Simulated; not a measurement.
TiClO: the effect of functional

The system is TiClO.

```
Ti Cl O
1.0
     3.38000    0.00000    0.00000
     0.00000    3.79000    0.00000
     0.00000    0.00000    8.03000
Ti Cl O
2 2 2
Direct
  0.50000 0.00000 0.87800
  0.00000 0.50000 0.12200
  0.00000 0.00000 0.68000
  0.50000 0.50000 0.32000
  0.00000 0.00000 0.06500
  0.50000 0.50000 0.93500
```

Alike in all runs:

```yaml
Program: an electronic-structure code
Task: band structure
Potentials_or_basis: all-electron LAPW, scalar-relativistic
Basis_error_allowed: 0.002 eV/atom
k_mesh: 8 × 7 × 4
Occupations: fermi-dirac, width 0.05 eV
Spin: no spin polarisation
```

| functional | cutoff | pressure (GPa) | largest force (eV/Å) |
| --- | --- | --- | --- |
| PBEsol | 377 eV (chosen from the basis error) | -1.8 | 1.84 |
| LDA | 376 eV (chosen from the basis error) | ? | ? |
| r2SCAN | 377 eV (chosen from the basis error) | 0.0 | 1.70 |

Task: What does the run with functional LDA give?

Result: Pressure -5.3 GPa; largest force 1.93 eV/Å.

Caveats: the cell's inner coordinates are idealised or old, which leaves forces on the atoms; this functional lacks dispersion, which binds the layers, so the pressure and a relaxed spacing across them are unreliable (some runs).

Wall-clock times with 6 atoms in the input: LDA band structure, 42 s; r2SCAN band structure, 47 s; PBEsol band structure, 50 s. They ran on 4 threads of Arm Neoverse V2. This isn't a like-for-like benchmark. The hosts were shared, and the program was a development build.
